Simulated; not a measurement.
# AgTe4Au: further runs on the relaxed cell

The task here is to estimate one member of a computed series from the others.

Method: DFT PBE, scalar-relativistic, plane waves, PAW.

### The starting structure

The structure is monoclinic, space group P2/c (No. 13). The conventional cell has a = 9.061 Å, b = 4.580 Å, c = 10.277 Å, α = 90.00°, β = 124.00°, γ = 90.00°. Ag (site symmetry 2) has 4 Te at 2.79 to 2.97 Å as nearest neighbours. Te (site symmetry 1) has 1 Au at 2.70 Å and 1 Te at 2.85 Å and 1 Ag at 2.97 Å as nearest neighbours. Around Te (site symmetry 1) lie 1 Au at 2.74 Å and 1 Ag at 2.79 Å and 1 Te at 2.85 Å. Au (site symmetry -1) is surrounded by 4 Te at 2.70 to 2.74 Å.

Coordinates:

```
Ag Te Au
1.0
     9.06115    0.00000    0.07357
     0.00000    4.57963    0.00000
    -5.81524    0.00000    8.47343
Ag Te Au
2 8 2
Direct
  0.50000 0.51795 0.25000
  0.50000 0.48205 0.75000
  0.70334 0.03244 0.70534
  0.29666 0.03244 0.79466
  0.29666 0.96756 0.29466
  0.70334 0.96756 0.20534
  0.19343 0.39886 0.95524
  0.80657 0.39886 0.54476
  0.80657 0.60114 0.04476
  0.19343 0.60114 0.45524
  0.00000 0.00000 0.00000
  0.00000 0.00000 0.50000
```

It is the result of an earlier relaxation at this level (volume 29.46 Å³/atom; gap on the mesh: none (metal)).

The first run:

Contents of input.yaml:

```yaml
crystal:
  lattice:
    - [9.0611523209, 0.0, 0.0735737211]
    - [0.0, 4.5796340334, 0.0]
    - [-5.8152392791, 0.0, 8.4734251609]
  atoms:
    - { symbol: Ag, position: [0.5, 0.5179471227, 0.25] }
    - { symbol: Ag, position: [0.5, 0.4820528773, 0.75] }
    - { symbol: Te, position: [0.7033445771, 0.0324361054, 0.7053394272] }
    - { symbol: Te, position: [0.2966554229, 0.0324361054, 0.7946605728] }
    - { symbol: Te, position: [0.2966554229, 0.9675638946, 0.2946605728] }
    - { symbol: Te, position: [0.7033445771, 0.9675638946, 0.2053394272] }
    - { symbol: Te, position: [0.1934288876, 0.398858048, 0.9552421211] }
    - { symbol: Te, position: [0.8065711124, 0.398858048, 0.5447578789] }
    - { symbol: Te, position: [0.8065711124, 0.601141952, 0.0447578789] }
    - { symbol: Te, position: [0.1934288876, 0.601141952, 0.4552421211] }
    - { symbol: Au, position: [0.0, 0.0, 0.0] }
    - { symbol: Au, position: [0.0, 0.0, 0.5] }
basis:
  ecutwfc: 420
kpoints:
  mp_grid: { grid: [6, 8, 4] }
hamiltonian:
  xc: pbesol
scf:
  occupations: { method: gaussian, width: 0.1 }
output:
  forces: true
  stress: true
  eigenvalues: true
  write_density: true
  write_potential: true
  elf: true
  volumetric_format: npy
relax:
  adjacent_minimum: "off"
  f_tol: 0.005
  max_steps: 50
  cell: { stress_tol: 0.05 }
```

Command:

```bash
$ dft run input.yaml --threads 8 --pin off --max-ram 22528MiB --backend cpu --events-out ev --progress --plain --runs-dir out
```

Steps of the session up to this table: Relaxing with PBEsol; The cell under PBE+D3(BJ); The cell under LDA; The cell under r2SCAN.

One table of the session follows, with a row left open; its other results are not shown here.

It belongs to the step «Relaxed cells side by side». 

```
functional  a (Å)  b (Å)   c (Å)  volume (Å³/atom)
       PBE  9.061  4.580  10.277             29.46
    PBEsol      ?      ?       ?                 ?
PBE+D3(BJ)  8.875  4.356  10.132             26.95
       LDA  8.751  4.273  10.064             25.83
    r2SCAN  9.001  4.617  10.249             29.45
```

Q: Estimate the row for PBEsol from the others.

As computed: a (Å): 8.841; b (Å): 4.353; c (Å): 10.116; volume (Å³/atom): 26.80. In the column «a (Å)» it lies between LDA (8.751) and PBE+D3(BJ) (8.875).

Wall-clock times with 12 atoms in the input, where recorded: PBE cell relaxation, 3.8 min; PBE+D3(BJ) cell relaxation, 4.4 min; PBEsol cell relaxation, 5.4 min; LDA cell relaxation, 5.5 min; r2SCAN cell relaxation, 7.7 min. They ran on 8 threads of Arm Neoverse V1. The times give a sense of scale, and aren't a controlled comparison. The hosts were shared, so the times are rough. The program was a development build.
